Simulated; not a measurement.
HgPd (P4/mmm); total moment held at 0.2 μB.

```xyz
2
Lattice="3.0260 0.0000 0.0000 0.0000 3.0260 0.0000 0.0000 0.0000 3.7020" Properties=species:S:1:pos:R:3 pbc="T T T"
Hg    0.0000    0.0000    0.0000
Pd    1.5130    1.5130    1.8510
```

Geometry: a structure as deposited in COD; nothing is relaxed.

Settings: PBE, 10×10×8 k mesh, Fermi–Dirac smearing of 0.08 eV. LAPW is all-electron LAPW. Site moments are integrated in spheres about the atoms. Start moments (μB): Pd2 0.2.

The self-consistent cycle went as follows.

```tsv
iteration	Harris–Foulkes energy less the last (meV)	density residual (eV)	M (μB)	∫|m| (μB)
1	-921.926	6.0e-01	0.2000	0.2000
2	-65.626	8.0e-02	0.2000	0.2000
3	-16.241	4.4e-02	0.2000	0.2000
4	-1.242	1.8e-02	0.2000	0.2000
5	0.474	5.7e-03	0.2000	0.2001
6	-0.031	6.3e-04	0.2000	0.2001
7	-0.013	3.1e-05	0.2000	0.2001
8	-0.002	1.3e-05	0.2000	0.2001
9	-0.001	2.4e-06	0.2000	0.2001
10	0.000	2.3e-07	0.2000	0.2001
11	0.000	4.4e-08	0.2000	0.2001
12	0.000	1.4e-09	0.2000	0.2001
```

Site moments (μB): Hg1 0.04, Pd2 0.13. Cell moment 0.20 μB.

The runs typed with the search for lower states off end where their start leads. Spin–orbit coupling is left out although heavy atoms are present. The magnetic state is the one that this cell and start allow. It needn't be the compound's measured order, which may need a larger cell or be absent.

Time and hardware: the run behind this (2 atoms in its input) took 94 s of wall time on one thread of Arm Neoverse V2, with a peak memory of 0.82 GiB. Launch command: `dft run input.yaml --threads 1 --pin off --max-ram 3072MiB --backend cpu --events-out ev --progress --plain --runs-dir out`. The host was shared, and the program was a development build.
